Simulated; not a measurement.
InGa3N4 (P3m1) from a database of computed structures, relaxed with r2SCAN. Space group P3m1 (No. 156), trigonal; conventional cell a = 3.267 Å, c = 10.718 Å, 12.38 Å³ an atom. In has 4 N at 2.08–2.18 Å; Ga has 4 N at 1.92–1.98 Å; Ga has 4 N at 1.95–1.98 Å; N has 1 Ga at 1.92 Å and 3 In at 2.08 Å; N has 4 Ga at 1.95–1.98 Å; N has 3 Ga at 1.98 Å and 1 In at 2.18 Å.

```
In Ga N
1.0
     3.26691    0.00000    0.00000
    -1.63346    2.82923    0.00000
     0.00000    0.00000   10.71844
In Ga N
1 3 4
Direct
  0.00000 0.00000 0.99818
  0.66667 0.33333 0.25949
  0.66667 0.33333 0.73771
  0.00000 0.00000 0.49846
  0.66667 0.33333 0.08010
  0.66667 0.33333 0.55598
  0.00000 0.00000 0.31678
  0.00000 0.00000 0.79511
```

4 runs of the program on this cell differ in the functional (and in the settings that go with it). Levels are in eV from each run's valence top; v1 is the last filled band, c1 the first empty one.

Run A, mean stress -0.5 GPa (compression positive):

| point | v4 | v3 | v2 | v1 | c1 | c2 |
| --- | --- | --- | --- | --- | --- | --- |
| Γ | -0.74 | -0.42 | 0.00 | 0.00 | 1.86 | 4.48 |
| M | -2.38 | -2.15 | -2.06 | -1.10 | 4.69 | 4.92 |
| K | -3.31 | -2.91 | -1.96 | -1.71 | 5.62 | 6.83 |

Run B, mean stress +5.5 GPa (compression positive):

| point | v4 | v3 | v2 | v1 | c1 | c2 |
| --- | --- | --- | --- | --- | --- | --- |
| Γ | -0.71 | -0.43 | 0.00 | 0.00 | 0.74 | 3.16 |
| M | -2.24 | -2.02 | -1.92 | -1.01 | 3.49 | 3.75 |
| K | -3.09 | -2.69 | -1.85 | -1.62 | 4.53 | 5.47 |

Run C, mean stress 0.0 GPa (compression positive):

| point | v4 | v3 | v2 | v1 | c1 | c2 |
| --- | --- | --- | --- | --- | --- | --- |
| Γ | -0.74 | -0.44 | 0.00 | 0.00 | 1.07 | 3.61 |
| M | -2.30 | -2.08 | -1.98 | -1.04 | 3.91 | 4.18 |
| K | -3.16 | -2.76 | -1.91 | -1.66 | 4.92 | 6.01 |

Run D, mean stress -0.7 GPa (compression positive):

| point | v4 | v3 | v2 | v1 | c1 | c2 |
| --- | --- | --- | --- | --- | --- | --- |
| Γ | -0.75 | -0.41 | 0.00 | 0.00 | 2.54 | 5.21 |
| M | -2.40 | -2.16 | -2.08 | -1.11 | 5.41 | 5.65 |
| K | -3.34 | -2.94 | -1.98 | -1.72 | 6.34 | 7.57 |

Q: Match the runs to PBE, r2SCAN, HSE06, PBE0.

A: A is HSE06, B is PBE, C is r2SCAN, D is PBE0. In order of the gap: PBE 0.74, r2SCAN 1.07, HSE06 1.86, PBE0 2.54 eV. The stress vanishes for r2SCAN, which relaxed the cell.

No spin polarisation and no zero-point or thermal motion.

Spin-orbit coupling is left out, which matters wherever the heavy atoms make up the band edges.

The stress of a hybrid is loosely converged in these runs.

The meshes of the hybrids are coarse, so their gaps aren't converged to the digits shown.

Wall times with 8 atoms in the input: PBE band structure, 30 s; r2SCAN single point, 42 s; PBE relaxation, 58 s; r2SCAN relaxation, 2 min; PBE0 single point, 5 min; HSE06 single point, 5.1 min. They ran on 4 threads of Intel Xeon at 2.5 GHz (Skylake/Cascade Lake). Launch command: `dft run input.yaml --threads 4 --pin off --max-ram 5529MiB --backend cpu --events-out ev --progress --plain --runs-dir out`. Each time covers all that its run computed. The hosts were shared, so the times are rough. The program was a development build.
